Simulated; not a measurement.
The system is BaFeO3.

```
Ba Fe O
1.0
     4.02000    0.00000    0.00000
     0.00000    4.02000    0.00000
     0.00000    0.00000    4.02000
Ba Fe O
1 1 3
Direct
  0.00000 0.00000 0.00000
  0.50000 0.50000 0.50000
  0.50000 0.00000 0.50000
  0.00000 0.50000 0.50000
  0.50000 0.50000 0.00000
```

| Property | Result |
| --- | --- |
| Program | unnamed code |
| Task | relaxation of cell and atoms |
| Functional | RPBE |
| Dispersion | D4 |
| Potentials or basis | built-in PAW |
| Cutoff | 420 eV (not typed: the program's choice for these potentials) |
| k mesh | 7 × 7 × 7 |
| Occupations | fermi-dirac, width 0.05 eV |
| Spin | collinear spin, ferromagnetic start |
| Starting moments | [0.0, 3.0, 0.0, 0.0, 0.0] μB |

At the start: volume 12.99 Å³/atom.

Problem. How do energy, volume and symmetry change on relaxing?

Solution. It ends after 7 steps and the volume is 12.34 Å³/atom (-5.0 %); space group Pm-3m (No. 221, to 0.05 Å); moment 3.84 μB per cell.

The path:
```
step  energy change (eV)  largest force (eV/Å)  volume (Å³)
   1              0.0000                0.0000        64.96
   2             -0.0708                0.0000        62.37
   3             -0.0749                0.0000        61.77
   4             -0.0748                0.0000        61.81
   5             -0.0669                0.0000        61.81
   6             -0.0673                0.0000        61.71
   7             -0.0669                0.0000        61.71
```

Final structure:
```yaml
crystal:
  lattice:
    - [3.95176, 0.00000, 0.00000]
    - [0.00000, 3.95176, 0.00000]
    - [0.00000, 0.00000, 3.95176]
  atoms:
    - { symbol: Ba, position: [0.00000, 0.00000, 0.00000] }
    - { symbol: Fe, position: [0.50000, 0.50000, 0.50000] }
    - { symbol: O, position: [0.50000, 0.00000, 0.50000] }
    - { symbol: O, position: [0.00000, 0.50000, 0.50000] }
    - { symbol: O, position: [0.50000, 0.50000, 0.00000] }
```

Caveat: the plane-wave basis is chosen anew once the cell has moved, so the energies of steps on either side of that aren't comparable; the pressure holds a Pulay correction of +0.5 GPa for the finite cutoff; a cell with one magnetic atom can't hold antiferromagnetic order, which such compounds often take; pairwise dispersion overbinds metals, which lowers pressure and volume; the PAW data sets come from PBE, with cores solved anew for the run's functional, which leaves a small shift of forces and pressure.

Run time: the RPBE+D4 cell relaxation behind this (5 atoms in its input) took 32 s on 2 threads of Intel Xeon Platinum 8375C (Ice Lake), with a peak memory of 0.45 GiB. Command: `dft run input.yaml --threads 2 --pin off --max-ram 5632MiB --backend cpu --events-out ev --progress --plain --runs-dir out`. The host was shared, and the program was a development build.
